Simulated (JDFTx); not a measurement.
**InAs under changes of volume**

One of the cells (28.529 Å³/atom); the others are scaled copies at fixed shape and fractional positions:

```
In As
1.0
     4.31140    0.00000    0.00000
    -2.15570    3.73378    0.00000
     0.00000    0.00000    7.08879
In As
2 2
Direct
  0.33333 0.66667 0.00059
  0.66667 0.33333 0.50059
  0.33333 0.66667 0.37491
  0.66667 0.33333 0.87491
```

Measurements of this composition are mostly on another form, of space group No. 216.

- Program: JDFTx 1.7.0 (patched build)
- Functional: PBEsol
- Potentials or basis: PseudoDojo-SR-PBEsol-0.4.1-standard with smoothed tails
- Cutoff: 1143 eV
- Density cutoff: 9143 eV
- k mesh: 7 × 7 × 4
- Occupations: fermi-dirac, width 0.05 eV
- Spin: no spin polarisation

```tsv
volume (Å³/atom)	energy over the lowest point (meV/atom)	pressure (GPa)	largest force (eV/Å)
26.817	13.31	3.2	0.019
27.387	4.29	1.8	0.014
27.958	0.03	0.6	0.008
28.529	0.00	-0.6	0.004
29.099	3.75	-1.5	0.001
29.670	?	?	?
30.240	20.92	-3.2	0.010
```

Problem. What does the run at 29.670 Å³/atom give?

Solution. Energy over the lowest point 10.84 meV/atom; pressure -2.4 GPa; largest force 0.006 eV/Å.

Worked out: A Birch-Murnaghan fit of order 3 (a polynomial in V^(-2/3)) to the other rows has its minimum at 28.24 Å³/atom with B0 = V·E''(V) = 55 GPa and B' = 4.8 at fixed shape and positions, which overstates the stiffness. It gives 10.85 meV/atom at 29.670 Å³/atom, against the run's 10.84, and -dE/dV = -2.4 GPa, against -2.4.

Energies are extrapolated to zero smearing.

Run times: 7 timed runs behind this (PBEsol equation of state; inputs of 4 atoms) took 9.4 to 11 min of wall time each (median 9.7 min), on one thread of Arm Neoverse V1. Launch command: `jdftx -c 1 -i InAs.in -o InAs.out`. The hosts were shared with other jobs, which can slow a run.
